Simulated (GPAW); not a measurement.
# HfN (Fm-3m) in GPAW: notebook

The runs below take HfN through relaxation of cell and atoms, with PBEsol, PBEsol+D3, PBEsol+D3(BJ).

All numbers are computed with GPAW 26.7.0; they aren't measurements. Logs are shortened: lines on timing, memory, paths and dates and some standing lists are left out, and cuts for length are marked. The log counts tension as positive stress, the text compression.

## Step 1: Starting point

The structure is cubic, space group Fm-3m (No. 225). Conventional cell: a = 4.512 Å, b = 4.512 Å, c = 4.512 Å, α = 90.00°, β = 90.00°, γ = 90.00°. Around Hf (site symmetry m-3m) lie 6 N at 2.26 Å. Around N (site symmetry m-3m) lie 6 Hf at 2.26 Å.

## Step 2: Relaxation of cell and atoms, PBEsol, target pressure 20 GPa, at which the enthalpy is minimised

run.py reads:

```python
from ase import Atoms
from ase.filters import FrechetCellFilter
from ase.io import write
from ase.optimize import BFGS
from ase.units import GPa
from gpaw import GPAW, PW, setup_paths

setup_paths.insert(0, '.')

atoms = Atoms(['Hf', 'N'],
              cell=[[0.0, 2.256, 2.256],
                    [2.256, 0.0, 2.256],
                    [2.256, 2.256, 0.0]],
              scaled_positions=[[0.0, 0.0, 0.0],
                                [0.5, 0.5, 0.5]],
              pbc=True)

calc = GPAW(mode=PW(800),
            xc='PBEsol',
            kpts={'size': (10, 10, 10), 'gamma': True},
            occupations={'name': 'fermi-dirac', 'width': 0.05},
            nbands=19,
            convergence={'density': 1e-05, 'forces': 0.0001},
            maxiter=150,
            txt='gpaw.txt')
atoms.calc = calc
opt = BFGS(FrechetCellFilter(atoms, scalar_pressure=20 * GPa), trajectory='relax.traj', logfile='-')
done = opt.run(fmax=0.02, steps=60)
calc.write('gs.gpw')
write('result.traj', atoms)
print('Converged:', done)
print('Cell:', atoms.cell.cellpar().round(4))
print('Volume:', round(atoms.get_volume(), 4))
print(atoms.get_scaled_positions().round(5))
```

Potentials or basis: PAW data sets generated in the run's folder for this functional, pw.

Run with:

```sh
gpaw-setup -f PBEsol Hf N
OMP_NUM_THREADS=1 python run.py
```

gpaw.txt:

```text
__  _  _
 | _ |_)|_||  |
 |__||  | ||/\| - 26.7.0

Input parameters:
  mode=PW(ecut=800.0),
  convergence={'density': 1e-05, 'forces': 0.0001},
  kpts=MonkhorstPack(size=(10, 10, 10), gamma=True),
  maxiter=150,
  nbands=19,
  occupations=Occupations(name='fermi-dirac', width=0.05),
  xc=XC(name='PBEsol')

Diagonalizing LCAO Hamiltonian
Converting LCAO to pw mode

              N

       Hf

Atoms  # Å, Bohr magnetons
|   | symbol |        x |        y |        z |    initial magnetic moments |
|---|--------|----------|----------|----------|-----------------------------|
| 0 |     Hf | 0.000000 | 0.000000 | 0.000000 | ( 0.0000,  0.0000,  0.0000) |
| 1 |      N | 2.256000 | 2.256000 | 2.256000 | ( 0.0000,  0.0000,  0.0000) |

Unit cell  # Å
| periodic |        x |        y |        z |  lengths |    angles |
|----------|----------|----------|----------|----------|-----------|
|      yes | 0.000000 | 2.256000 | 2.256000 | 3.190466 | 60.000000 |
|      yes | 2.256000 | 0.000000 | 2.256000 | 3.190466 | 60.000000 |
|      yes | 2.256000 | 2.256000 | 0.000000 | 3.190466 | 60.000000 |

Number of symmetries: 48
Symmetry operations  # r_c * U_cc + t_c -> r_c
|    | kind |            matrix            |
|----|------|------------------------------|
|  0 |  σ   |  1, 0, 0,  1, 0,-1,  1,-1, 0 |
|  1 |  C2  |  1, 0, 0,  1,-1, 0,  1, 0,-1 |
|  2 |  E   |  1, 0, 0,  0, 1, 0,  0, 0, 1 |
|  3 |  σ   |  1, 0, 0,  0, 0, 1,  0, 1, 0 |
|  4 |  C4  |  1, 0,-1,  1, 0, 0,  1,-1, 0 |
|  5 |  S6  |  1, 0,-1,  1,-1, 0,  1, 0, 0 |
|  6 |  σ   |  1, 0,-1,  0, 1,-1,  0, 0,-1 |
|  7 |  C3  |  1, 0,-1,  0, 0,-1,  0, 1,-1 |
|  8 |  S6  |  1,-1, 0,  1, 0, 0,  1, 0,-1 |
|  9 |  C4  |  1,-1, 0,  1, 0,-1,  1, 0, 0 |
| 10 |  C3  |  1,-1, 0,  0,-1, 1,  0,-1, 0 |
| 11 |  σ   |  1,-1, 0,  0,-1, 0,  0,-1, 1 |
| 12 |  σ   |  0, 1, 0,  1, 0, 0,  0, 0, 1 |
| 13 |  C4  |  0, 1, 0,  0, 1,-1, -1, 1, 0 |
[... 209 lines left out ...]
|          7 |        10.805 |     2.000 |
|          8 |        13.400 |     1.999 |
[... 8 lines left out ...]
|         17 |        38.388 |     0.000 |
|         18 |        40.110 |     0.000 |

No gap
No difference between direct/indirect transitions

Stress tensor  # eV/Ang^3
|         x |        y |         z |
|-----------|----------|-----------|
|  0.010083 | 0.000000 | -0.000000 |
|  0.000000 | 0.010083 |  0.000000 |
| -0.000000 | 0.000000 |  0.010083 |

Forces  # eV/Ang
|        x |        y |        z |
|----------|----------|----------|
|  0.00000 | -0.00000 | -0.00000 |  # Hf   0
| -0.00000 | -0.00000 |  0.00000 |  # N    1

Interpolating wave functions to new cell

              N

       Hf

Atoms  # Å, Bohr magnetons
|   | symbol |        x |         y |         z |    initial magnetic moments |
|---|--------|----------|-----------|-----------|-----------------------------|
| 0 |     Hf | 0.000000 | -0.000000 | -0.000000 | ( 0.0000,  0.0000,  0.0000) |
| 1 |      N | 2.231175 |  2.231175 |  2.231175 | ( 0.0000,  0.0000,  0.0000) |

Unit cell  # Å
| periodic |        x |        y |        z |  lengths |    angles |
|----------|----------|----------|----------|----------|-----------|
|      yes | 0.000000 | 2.231175 | 2.231175 | 3.155358 | 60.000000 |
|      yes | 2.231175 | 0.000000 | 2.231175 | 3.155358 | 60.000000 |
|      yes | 2.231175 | 2.231175 | 0.000000 | 3.155358 | 60.000000 |

Number of symmetries: 48
Symmetry operations  # r_c * U_cc + t_c -> r_c
|    | kind |            matrix            |
|----|------|------------------------------|
|  0 |  σ   |  1, 0, 0,  1, 0,-1,  1,-1, 0 |
|  1 |  C2  |  1, 0, 0,  1,-1, 0,  1, 0,-1 |
|  2 |  E   |  1, 0, 0,  0, 1, 0,  0, 0, 1 |
|  3 |  σ   |  1, 0, 0,  0, 0, 1,  0, 1, 0 |
|  4 |  C4  |  1, 0,-1,  1, 0, 0,  1,-1, 0 |
|  5 |  S6  |  1, 0,-1,  1,-1, 0,  1, 0, 0 |
|  6 |  σ   |  1, 0,-1,  0, 1,-1,  0, 0,-1 |
|  7 |  C3  |  1, 0,-1,  0, 0,-1,  0, 1,-1 |
|  8 |  S6  |  1,-1, 0,  1, 0, 0,  1, 0,-1 |
|  9 |  C4  |  1,-1, 0,  1, 0,-1,  1, 0, 0 |
| 10 |  C3  |  1,-1, 0,  0,-1, 1,  0,-1, 0 |
| 11 |  σ   |  1,-1, 0,  0,-1, 0,  0,-1, 1 |
| 12 |  σ   |  0, 1, 0,  1, 0, 0,  0, 0, 1 |
| 13 |  C4  |  0, 1, 0,  0, 1,-1, -1, 1, 0 |
[... 224 lines left out ...]
Stress tensor  # eV/Ang^3
|         x |         y |         z |
|-----------|-----------|-----------|
| -0.053295 | -0.000000 |  0.000000 |
| -0.000000 | -0.053295 | -0.000000 |
|  0.000000 | -0.000000 | -0.053295 |

Forces  # eV/Ang
|       x |       y |        z |
|---------|---------|----------|
| 0.00000 | 0.00000 |  0.00000 |  # Hf   0
| 0.00000 | 0.00000 | -0.00000 |  # N    1

Interpolating wave functions to new cell

              N

       Hf

Atoms  # Å, Bohr magnetons
|   | symbol |        x |        y |         z |    initial magnetic moments |
|---|--------|----------|----------|-----------|-----------------------------|
| 0 |     Hf | 0.000000 | 0.000000 | -0.000000 | ( 0.0000,  0.0000,  0.0000) |
| 1 |      N | 2.205329 | 2.205329 |  2.205329 | ( 0.0000,  0.0000,  0.0000) |

Unit cell  # Å
| periodic |         x |        y |        z |  lengths |    angles |
|----------|-----------|----------|----------|----------|-----------|
|      yes | -0.000000 | 2.205329 | 2.205329 | 3.118806 | 60.000000 |
|      yes |  2.205329 | 0.000000 | 2.205329 | 3.118806 | 60.000000 |
|      yes |  2.205329 | 2.205329 | 0.000000 | 3.118806 | 60.000000 |

Number of symmetries: 48
Symmetry operations  # r_c * U_cc + t_c -> r_c
|    | kind |            matrix            |
|----|------|------------------------------|
|  0 |  σ   |  1, 0, 0,  1, 0,-1,  1,-1, 0 |
|  1 |  C2  |  1, 0, 0,  1,-1, 0,  1, 0,-1 |
|  2 |  E   |  1, 0, 0,  0, 1, 0,  0, 0, 1 |
|  3 |  σ   |  1, 0, 0,  0, 0, 1,  0, 1, 0 |
|  4 |  C4  |  1, 0,-1,  1, 0, 0,  1,-1, 0 |
|  5 |  S6  |  1, 0,-1,  1,-1, 0,  1, 0, 0 |
|  6 |  σ   |  1, 0,-1,  0, 1,-1,  0, 0,-1 |
|  7 |  C3  |  1, 0,-1,  0, 0,-1,  0, 1,-1 |
|  8 |  S6  |  1,-1, 0,  1, 0, 0,  1, 0,-1 |
|  9 |  C4  |  1,-1, 0,  1, 0,-1,  1, 0, 0 |
| 10 |  C3  |  1,-1, 0,  0,-1, 1,  0,-1, 0 |
| 11 |  σ   |  1,-1, 0,  0,-1, 0,  0,-1, 1 |
| 12 |  σ   |  0, 1, 0,  1, 0, 0,  0, 0, 1 |
| 13 |  C4  |  0, 1, 0,  0, 1,-1, -1, 1, 0 |
[... 224 lines left out ...]
Stress tensor  # eV/Ang^3
|         x |         y |         z |
|-----------|-----------|-----------|
| -0.130344 | -0.000000 |  0.000000 |
| -0.000000 | -0.130344 | -0.000000 |
|  0.000000 | -0.000000 | -0.130344 |

Forces  # eV/Ang
|       x |        y |        z |
|---------|----------|----------|
| 0.00000 | -0.00000 |  0.00000 |  # Hf   0
| 0.00000 | -0.00000 | -0.00000 |  # N    1

Interpolating wave functions to new cell

              N

       Hf

Atoms  # Å, Bohr magnetons
|   | symbol |        x |        y |         z |    initial magnetic moments |
|---|--------|----------|----------|-----------|-----------------------------|
| 0 |     Hf | 0.000000 | 0.000000 | -0.000000 | ( 0.0000,  0.0000,  0.0000) |
| 1 |      N | 2.207110 | 2.207110 |  2.207110 | ( 0.0000,  0.0000,  0.0000) |

Unit cell  # Å
| periodic |         x |        y |        z |  lengths |    angles |
|----------|-----------|----------|----------|----------|-----------|
|      yes | -0.000000 | 2.207110 | 2.207110 | 3.121325 | 60.000000 |
|      yes |  2.207110 | 0.000000 | 2.207110 | 3.121325 | 60.000000 |
|      yes |  2.207110 | 2.207110 | 0.000000 | 3.121325 | 60.000000 |

Number of symmetries: 48
Symmetry operations  # r_c * U_cc + t_c -> r_c
|    | kind |            matrix            |
|----|------|------------------------------|
|  0 |  σ   |  1, 0, 0,  1, 0,-1,  1,-1, 0 |
|  1 |  C2  |  1, 0, 0,  1,-1, 0,  1, 0,-1 |
|  2 |  E   |  1, 0, 0,  0, 1, 0,  0, 0, 1 |
|  3 |  σ   |  1, 0, 0,  0, 0, 1,  0, 1, 0 |
|  4 |  C4  |  1, 0,-1,  1, 0, 0,  1,-1, 0 |
|  5 |  S6  |  1, 0,-1,  1,-1, 0,  1, 0, 0 |
|  6 |  σ   |  1, 0,-1,  0, 1,-1,  0, 0,-1 |
|  7 |  C3  |  1, 0,-1,  0, 0,-1,  0, 1,-1 |
|  8 |  S6  |  1,-1, 0,  1, 0, 0,  1, 0,-1 |
|  9 |  C4  |  1,-1, 0,  1, 0,-1,  1, 0, 0 |
| 10 |  C3  |  1,-1, 0,  0,-1, 1,  0,-1, 0 |
| 11 |  σ   |  1,-1, 0,  0,-1, 0,  0,-1, 1 |
| 12 |  σ   |  0, 1, 0,  1, 0, 0,  0, 0, 1 |
| 13 |  C4  |  0, 1, 0,  0, 1,-1, -1, 1, 0 |
[... 168 lines left out ...]
SCF iterations
|iter     | |      energy | eigst |  dens |force |
|---------|-|-------------|-------|-------|------|
|iter:   1| |  -20.429619 | -3.23 |       |      |
|iter:   2| |  -20.429592 | -6.22 | -2.89 |      |
|iter:   3| |  -20.429488c| -5.39 | -2.93 |      |
|iter:   4| |  -20.429493c| -6.66 | -3.61 |      |
|iter:   5| |  -20.429494c| -8.15c| -4.13 |      |
|iter:   6| |  -20.429495c| -8.63c| -4.49 |      |
|iter:   7| |  -20.429495c| -9.71c| -5.83c|      |
|iter:   8| |  -20.429495c|-10.31c| -6.20c|-26.46c|

Converged in 8 steps
Energy contributions relative to reference atoms: (reference = -411238.345407)

Energy contributions:
  Kinetic:          33.517932
  Coulomb:         -31.512948
  Zero:             -0.252190
  External:          0.000000
  Xc:              -22.179272
  Entropy:          -0.006032
  Spinorbit:         0.000000
  ----------------------------
  Free energy:     -20.432511
  Extrapolated:    -20.429495
[... 29 lines left out ...]
Stress tensor  # eV/Ang^3
|         x |         y |         z |
|-----------|-----------|-----------|
| -0.124632 |  0.000000 |  0.000000 |
|  0.000000 | -0.124632 | -0.000000 |
|  0.000000 | -0.000000 | -0.124632 |

Forces  # eV/Ang
|       x |       y |       z |
|---------|---------|---------|
| 0.00000 | 0.00000 | 0.00000 |  # Hf   0
| 0.00000 | 0.00000 | 0.00000 |  # N    1

# Writing to gs.gpw (mode='')
```

Wall time 84 s (1 thread of Arm Neoverse V1, shared host); peak memory 0.24 GiB.

What came out:

| Property | Result |
| --- | --- |
| Free energy | -20.4325 eV |
| Relaxed volume | 10.75 Å³/atom |
| Relaxed cell | a = 3.121 Å, b = 3.121 Å, c = 3.121 Å, α = 60.00°, β = 60.00°, γ = 60.00° |
| Space group after relaxing (to 0.05 Å) | Fm-3m (No. 225) |
| Energy change on relaxing (the enthalpy is what falls) | +41.8 meV/atom |
| Ionic steps | 4 |
| Pressure after relaxing | 20.0 GPa |
| Band gap on the k mesh | none (metal or under the smearing width) |

The path:
```csv
step,energy change (eV),largest force (eV/Å),pressure (GPa),volume (Å³)
1,0.0000,0.0000,-1.62,22.96
2,0.0183,0.0000,8.54,22.21
3,0.0904,0.0000,20.88,21.45
4,0.0836,0.0000,19.97,21.50
```

Final structure:
```
Hf N
1.0
     0.00000    2.20711    2.20711
     2.20711    0.00000    2.20711
     2.20711    2.20711    0.00000
Hf N
1 1
Cartesian
  0.0000 0.0000 0.0000
  2.2071 2.2071 2.2071
```

Caveat: the real-space grid changes only in steps as the cell moves.

## Step 3: Relaxation of cell and atoms, PBEsol, target pressure 30 GPa, at which the enthalpy is minimised

Edit run.py of step 2 so:

```diff
@@ -26,3 +26,3 @@
 atoms.calc = calc
-opt = BFGS(FrechetCellFilter(atoms, scalar_pressure=20 * GPa), trajectory='relax.traj', logfile='-')
+opt = BFGS(FrechetCellFilter(atoms, scalar_pressure=30 * GPa), trajectory='relax.traj', logfile='-')
 done = opt.run(fmax=0.02, steps=60)
```

Potentials or basis: PAW data sets generated in the run's folder for this functional, pw.

Run with:

```sh
gpaw-setup -f PBEsol Hf N
OMP_NUM_THREADS=1 python run.py
```

Run time: 86 s. Hardware: 1 thread of Arm Neoverse V1, shared host; peak memory 0.23 GiB.

Results (log left out):

```yaml
Free_energy: -20.3473 eV
Relaxed_volume: 10.48 Å³/atom
Relaxed_cell: a = 3.095 Å, b = 3.095 Å, c = 3.095 Å, α = 60.00°, β = 60.00°, γ = 60.00°
Space_group_after_relaxing_to_0.05_Å: Fm-3m (No. 225)
Energy_change_on_relaxing_the_enthalpy_is_what_falls: +84.4 meV/atom
Ionic_steps: 4
Pressure_after_relaxing: 29.9 GPa
Band_gap_on_the_k_mesh: none (metal or under the smearing width)
```

Step by step:
| step | energy change (eV) | largest force (eV/Å) | pressure (GPa) | volume (Å³) |
| --- | --- | --- | --- | --- |
| 1 | 0.0000 | 0.0000 | -1.62 | 22.96 |
| 2 | 0.0430 | 0.0000 | 13.74 | 21.88 |
| 3 | 0.1862 | 0.0000 | 31.70 | 20.88 |
| 4 | 0.1688 | 0.0000 | 29.93 | 20.97 |

Final structure:
```
CELL_PARAMETERS angstrom
0.00000 2.18864 2.18864
2.18864 0.00000 2.18864
2.18864 2.18864 0.00000
ATOMIC_POSITIONS crystal
Hf 0.00000 0.00000 0.00000
N 0.50000 0.50000 0.50000
```

Levels at points of the mesh, in eV from the Fermi level:
```csv
k point,band 6,band 7,band 8,band 9,band 10,band 11,band 12,band 13
"(0.00, 0.00, 0.00)",-3.10,-3.10,-3.10,-0.48,-0.48,-0.48,2.13,2.13
"(0.50, 0.50, 0.00)",-5.39,-4.34,-3.72,-3.72,4.56,6.24,6.24,6.76
"(0.50, 0.50, 0.50)",-9.49,-6.71,-6.71,3.70,4.15,4.15,4.93,9.98
```

Caveat: the real-space grid changes only in steps as the cell moves. Spin-orbit coupling is left out, which matters for the levels of Hf.

## Step 4: Relaxation of cell and atoms, PBEsol

Edit run.py of step 3 so:

```diff
@@ -4,3 +4,2 @@
 from ase.optimize import BFGS
-from ase.units import GPa
 from gpaw import GPAW, PW, setup_paths
@@ -26,3 +25,3 @@
 atoms.calc = calc
-opt = BFGS(FrechetCellFilter(atoms, scalar_pressure=30 * GPa), trajectory='relax.traj', logfile='-')
+opt = BFGS(FrechetCellFilter(atoms), trajectory='relax.traj', logfile='-')
 done = opt.run(fmax=0.02, steps=60)
```

Run with:

```sh
gpaw-setup -f PBEsol Hf N
OMP_NUM_THREADS=1 python run.py
```

Run time: 50 s. Hardware: 1 thread of Arm Neoverse V2, shared host; peak memory 0.21 GiB.

The run converged. Its results:

```
Free energy                            : -20.5165 eV
Relaxed volume                         : 11.42 Å³/atom
Relaxed cell                           : a = 3.184 Å, b = 3.184 Å, c = 3.184 Å, α = 60.00°, β = 60.00°, γ = 60.00°
Space group after relaxing (to 0.05 Å) : Fm-3m (No. 225)
Energy gained by relaxing              : 0.1 meV/atom
Ionic steps                            : 3
Pressure after relaxing                : 0.0 GPa
Band gap on the k mesh                 : none (metal or under the smearing width)
```

The path:
```csv
step,energy change (eV),largest force (eV/Å),pressure (GPa),volume (Å³)
1,0.0000,0.0000,-1.62,22.96
2,-0.0002,0.0000,-0.91,22.91
3,-0.0003,0.0000,0.01,22.83
```

Final structure:
```
CELL_PARAMETERS angstrom
0.00000 2.25176 2.25176
2.25176 0.00000 2.25176
2.25176 2.25176 0.00000
ATOMIC_POSITIONS crystal
Hf 0.00000 0.00000 0.00000
N 0.50000 0.50000 0.50000
```

Levels at points of the mesh, in eV from the Fermi level:
| k point | band 7 | band 8 | band 9 | band 10 | band 11 | band 12 |
| --- | --- | --- | --- | --- | --- | --- |
| (0.00, 0.00, 0.00) | -3.01 | -3.01 | -0.42 | -0.42 | -0.42 | 1.90 |
| (0.50, 0.50, 0.00) | -3.92 | -3.70 | -3.70 | 4.08 | 5.56 | 5.56 |
| (0.50, 0.50, 0.50) | -6.26 | -6.26 | 3.29 | 3.71 | 3.71 | 4.44 |

Caveat: the real-space grid changes only in steps as the cell moves.

## Step 5: Relaxation of cell and atoms, PBEsol+D3

Edit run.py of step 4 so:

```diff
@@ -1,2 +1,3 @@
 from ase import Atoms
+from ase.calculators.mixing import SumCalculator
 from ase.filters import FrechetCellFilter
@@ -4,2 +5,3 @@
 from ase.optimize import BFGS
+from dftd3.ase import DFTD3
 from gpaw import GPAW, PW, setup_paths
@@ -24,3 +26,3 @@
             txt='gpaw.txt')
-atoms.calc = calc
+atoms.calc = SumCalculator([calc, DFTD3(method='pbesol', damping='d3zero')])
 opt = BFGS(FrechetCellFilter(atoms), trajectory='relax.traj', logfile='-')
```

Run with:

```sh
gpaw-setup -f PBEsol Hf N
OMP_NUM_THREADS=1 python run.py
```

Run time: 50 s. Hardware: 1 thread of Arm Neoverse V2, shared host; peak memory 0.22 GiB.

It converged, with:

```
Free energy                            : -21.0321 eV
Relaxed volume                         : 11.23 Å³/atom
Relaxed cell                           : a = 3.167 Å, b = 3.167 Å, c = 3.167 Å, α = 60.00°, β = 60.00°, γ = 60.00°
Space group after relaxing (to 0.05 Å) : Fm-3m (No. 225)
Energy gained by relaxing              : 3.9 meV/atom
Ionic steps                            : 3
Pressure after relaxing                : 0.1 GPa
Band gap on the k mesh                 : none (metal or under the smearing width)
Dispersion energy per atom             : -0.261 eV
```

The path:
```tsv
step	energy change (eV)	largest force (eV/Å)	pressure (GPa)	volume (Å³)
1	0.0000	0.0000	-6.23	22.96
2	-0.0059	0.0000	-3.54	22.75
3	-0.0079	0.0000	0.10	22.47
```

Final structure:
```cif
data_structure
_symmetry_space_group_name_H-M 'P 1'
_symmetry_Int_Tables_number 1
_cell_length_a 3.1673
_cell_length_b 3.1673
_cell_length_c 3.1673
_cell_angle_alpha 60.000
_cell_angle_beta 60.000
_cell_angle_gamma 60.000
_cell_volume 22.47
loop_
_atom_site_label
_atom_site_type_symbol
_atom_site_fract_x
_atom_site_fract_y
_atom_site_fract_z
_atom_site_occupancy
Hf1 Hf 0.00000 0.00000 0.00000 1
N1 N 0.50000 0.50000 0.50000 1
```

Levels at points of the mesh, in eV from the Fermi level:
```
           k point  band 7  band 8  band 9  band 10  band 11  band 12
(0.00, 0.00, 0.00)   -3.03   -3.03   -0.43    -0.43    -0.43     1.96
(0.50, 0.50, 0.00)   -4.00   -3.71   -3.71     4.17     5.68     5.68
(0.50, 0.50, 0.50)   -6.35   -6.35    3.37     3.79     3.79     4.53
```

Caveat: the real-space grid changes only in steps as the cell moves; pairwise dispersion overbinds metals, which lowers pressure and volume. The run has no spin-orbit coupling, so splittings on Hf are missing.

[end of part 1 of 2]
